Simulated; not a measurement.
# SbAs: frozen-core PAW against all-electron methods

```xyz
2
Lattice="2.0127 1.1621 3.6123 -2.0127 1.1621 3.6123 0.0000 -2.3241 3.6123" Properties=species:S:1:pos:R:3 pbc="T T T"
Sb    0.0000    0.0000    5.4185
As    0.0000    0.0000    0.1200
```

Atom numbers follow the list: Sb1, As2.

Conventional cell: a = 4.025 Å, b = 4.025 Å, c = 10.837 Å, α = 90.00°, β = 90.00°, γ = 120.00°. Sb (atom 1) is surrounded by 6 As at 2.87 to 3.02 Å. As (atom 2) is surrounded by 6 Sb at 2.87 to 3.02 Å.

The cell is COD entry 9001315, as deposited and not checked against the literature; nothing was relaxed. The listed cell was then made from it by scaling, straining or moving an atom.

Spin–orbit coupling is left out, though it moves levels of the heavy atoms by tenths of an eV or more.

Methods: DFT, PBE, PAW with the program's default frozen-core files, scalar-relativistic; DFT, PBE, all-electron PAW with datasets made for the crystal, scalar-relativistic; DFT, PBE, all-electron LAPW, scalar-relativistic.

For PAW: a Γ-centred 11×11×11 k mesh, Fermi–Dirac smearing of 0.05 eV, cutoff 420 eV, no spin polarisation. The crystal-made all-electron datasets (AE datasets) take a cutoff of 180 eV at this cell. LAPW targets a basis error of 1 meV/atom. The runs share mesh, smearing and spin set-up. Plane-wave (PAW) pressures include the program's estimate of the Pulay term.

Stress and pressure are positive in compression.

The change that made this cell: atom 2 (As) moved by (0.0000, 0.0000, 0.1200) Å.

No spin–orbit coupling: at heavy atoms the gradients can be off by tens of per cent for that reason.

In a metal, gradients converge slowly with the k mesh: the values move by tens of per cent from one mesh to another, at times in sign, so only the comparison on one mesh counts.

```tsv
quantity	PAW	AE datasets	LAPW
pressure (GPa)	-0.60	-0.60	-0.59
stress xx (GPa)	0.59	0.59	0.60
stress zz (GPa)	-2.99	-2.99	-2.97
force on Sb1, z (eV/Å)	-0.526	-0.527	-0.527
force on As2, z (eV/Å)	0.526	0.527	0.527
field gradient Vzz at Sb1 (10²¹ V/m²)	0.90	0.84	–
field gradient Vzz at As2 (10²¹ V/m²)	3.43	3.42	–
```

PAW's pressure differs from the LAPW value by about 0.01 GPa or less.

Cost: 3 timed runs behind this (inputs of 2 atoms) needed 11 to 85 s of wall time each, on one thread of Intel Xeon Platinum 8375C (Ice Lake). Launch command: `dft run input.yaml --threads 1 --pin off --max-ram 2048MiB --backend cpu --events-out ev --progress --plain --runs-dir out`. The hosts were shared, so the times are rough. The program was a development build.
